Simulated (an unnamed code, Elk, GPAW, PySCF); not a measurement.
The equilibrium volume of TePb

It takes space group Fm-3m (No. 225, cubic). The conventional cell has a = 6.462 Å, b = 6.462 Å, c = 6.462 Å, α = 90.00°, β = 90.00°, γ = 90.00°. Pb (site symmetry m-3m) is surrounded by 6 Te at 3.23 Å. Te (site symmetry m-3m) has 6 Pb at 3.23 Å as nearest neighbours.

| rung | level | program and potentials | cutoff (eV) | k mesh | smearing | task | core time | chip | equilibrium volume (Å³/atom) | miss | notes |
| --- | --- | --- | --- | --- | --- | --- | --- | --- | --- | --- | --- |
| GGA | RPBE | unnamed code, all-electron LAPW, scalar-relativistic | - | 7 × 7 × 7 | fermi-dirac 0.05 | relaxation of cell and atoms | 23 s | Arm Neoverse V2 | 36.85 | +9.3 % | - |
| GGA | PBEsol | GPAW, PAW data sets generated for this functional | 600 | 7 × 7 × 7 | fermi-dirac 0.05 | equation of state | - | Intel Xeon 6975P-C Granite Rapids | 33.20 | -1.5 % | - |
| GGA + dispersion | revPBE+D3(zero damping) | GPAW, the program's PAW data sets (release 1.2.1) made for this functional | 600 | 6 × 6 × 6 | fermi-dirac 0.05 | equation of state | - | Intel Xeon Platinum 8488C Sapphire Rapids | 34.73 | +3.0 % | - |
| GGA | PBE | GPAW, GPAW PAW data sets (gpaw-data 1.2.1) | 600 | 6 × 6 × 6 | fermi-dirac 0.05 | equation of state | - | AMD EPYC 7B13 Zen 3 | 35.23 | +4.5 % | - |
| LDA | LDA | GPAW, the program's PAW data sets (release 1.2.1) made for this functional, other valence | 600 | 6 × 6 × 6 | fermi-dirac 0.05 | equation of state | - | Intel Xeon 6975P-C Granite Rapids | 32.11 | -4.7 % | - |
| LDA | LDA | Elk, all-electron APW+lo, large basis | - | 7 × 7 × 7 | fermi-dirac 0.05 | equation of state | - | Arm Neoverse V2 | (a) | ? | - |
| LDA | LDA | PySCF, DZVP-MOLOPT-SR/GTH-PBE (potentials made for PBE) | - | 5 × 5 × 5 | fermi-dirac 0.05 | equation of state | - | Intel Xeon 6975P-C Granite Rapids | 34.53 | +2.4 % | atomic basis; potentials made for PBE |

Times are single runs on shared hosts, so they are rough; meshes, cutoffs and the tasks' sizes weigh on the time. All rows: no spin polarisation. Smearing widths are in eV. Meshes differ between rows, which moves values too. Meshes are those of the run's cell of 2 atoms unless a note names another. Relaxations start from the cell shown or near it and stop with a little pressure left. Misses use the values as printed. Runs on faulty files, with rough fits or with known faults for this quantity aren't shown. No row holds spin-orbit coupling.

Measured: 33.71 Å³/atom at 300 K (pmc:10701875, doi:10.1021/acsomega.3c06502). The runs are for a static lattice.

Problem. Estimate the value left out from the other rows.

Solution. (a) 32.48 Å³/atom, miss -3.6 %.
